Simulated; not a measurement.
Runs of the program on Al2Cu (Khatyrkite). Symmetry: I4/mcm, No. 140, tetragonal system. Conventional cell: a = 6.067 Å, b = 6.067 Å, c = 4.877 Å, α = 90.00°, β = 90.00°, γ = 90.00°. Around Cu (site symmetry 422) lie 2 Cu at 2.44 Å and 8 Al at 2.59 Å. Al (site symmetry m2m) is surrounded by 4 Cu at 2.59 Å and 3 Al at 2.71 to 2.90 Å.

```csv
task,level,cutoff (eV),basis error allowed,pressure (GPa),largest force (eV/Å)
band structure,PBE,305,0.002 eV/atom,-0.3,-
band structure,PBEsol,305,0.002 eV/atom,-3.5,0.07
band structure,LDA,305,0.002 eV/atom,-6.4,(a)
band structure,r2SCAN,305,0.002 eV/atom,(b),0.09
single point,PBEsol,329,0.001 eV/atom,-3.5,0.07
```

Alike in all rows: potentials or basis all-electron LAPW, scalar-relativistic; no spin polarisation; cell as given; k mesh 7 × 7 × 7; smearing fermi-dirac 0.05 eV.

Fill in the values left out.

(a) 0.10; (b) -3.9.

Not every run made on this cell is shown here.

Cost: 5 timed runs behind this (inputs of 6 atoms) took 22 to 26 s of wall time each (median 24 s), on 4 threads of Arm Neoverse V1. Among them: PBEsol single point, 22 s; r2SCAN band structure, 26 s. This isn't a like-for-like benchmark. The hosts were shared, and the program was a development build.
